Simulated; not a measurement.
**SnS2: tuning threads**

SnS2:

```
Sn S
1.0
     0.00000    5.21579    5.21579
     5.21579    0.00000    5.21579
     5.21579    5.21579    0.00000
Sn S
4 8
Direct
  0.62500 0.62500 0.62500
  0.62500 0.62500 0.12500
  0.62500 0.12500 0.62500
  0.12500 0.62500 0.62500
  0.87201 0.87201 0.87201
  0.87201 0.87201 0.38396
  0.87201 0.38396 0.87201
  0.38396 0.87201 0.87201
  0.37799 0.37799 0.37799
  0.37799 0.37799 0.86604
  0.37799 0.86604 0.37799
  0.86604 0.37799 0.37799
```

Measurements of this composition are mostly on another form, of space group No. 164.

```yaml
Program: an electronic-structure code
Task: tuning run
Functional: PBE
Potentials_or_basis: all-electron LAPW, scalar-relativistic
Cutoff: 215 eV (chosen from the basis error)
Basis_error_allowed: 0.002 eV/atom
k_mesh: 5 × 5 × 5
Occupations: fermi-dirac, width 0.05 eV
Spin: no spin polarisation
```

These are the settings of the first run; the series varies threads, with any setting tied to it.

Hardware: Arm Neoverse N1.

```tsv
threads	energy less the last converged row (meV/atom)	SCF cycles	wall time (s)	peak memory (GiB)
56	0.00	9	5.2	1.8
32	0.00	9	6.5	1.6
16	0.00	9	10	1.5
8	0.00	9	19	1.1
4	0.00	9	35	0.94
```

Fastest here: 56 (5.2 s); slowest of those that converged: 4 (35 s). These are single runs, one after another on one machine, so differences under about a fifth mean little.
